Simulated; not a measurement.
Input and command of a calculation (plane waves; scalar-relativistic PAW potentials unless the input names others):

```yaml
crystal:
  lattice:
    - [0.0, 0.0, -5.0684728182]
    - [6.4092263955, -1.0e-10, 0.0]
    - [-3.2046131978, -5.5505528771, 0.0]
  atoms:
    - { symbol: Hf, position: [0.75, 0.8333333333, 0.1666666667] }
    - { symbol: Hf, position: [0.75, 0.3333333333, 0.1666666667] }
    - { symbol: Hf, position: [0.75, 0.8333333333, 0.6666666667] }
    - { symbol: Hf, position: [0.75, 0.3333333333, 0.6666666667] }
    - { symbol: Hf, position: [0.25, 0.1666666667, 0.3333333333] }
    - { symbol: Hf, position: [0.25, 0.6666666667, 0.3333333333] }
    - { symbol: Hf, position: [0.25, 0.1666666667, 0.8333333333] }
    - { symbol: Hf, position: [0.25, 0.6666666667, 0.8333333333] }
basis:
  ecutwfc: 420
kpoints:
  mp_grid: { grid: [8, 6, 6] }
hamiltonian:
  xc: pbe
scf:
  occupations: { method: gaussian, width: 0.1 }
  max_iter: many
output:
  forces: true
  eigenvalues: true
  stress: true
```

```bash
dft run input.yaml --threads 1 --pin off --max-ram 2560MiB --backend cpu --events-out ev --progress --plain --runs-dir out
```

Task: What will the program do with this input?

Result: The program refuses it, because of a value of the wrong type (scf.max_iter: not typed → "many"). Without that key it is accepted.

Abridged log:
```
Error: YAML parse error: error: line 23 column 13: invalid u64
  --> <input>:23:13
   |
21 | scf:
22 |   occupations: { method: gaussian, width: 0.1 }
23 |   max_iter: many
   |             ^ invalid u64
24 | output:
25 |   forces: true
   |
```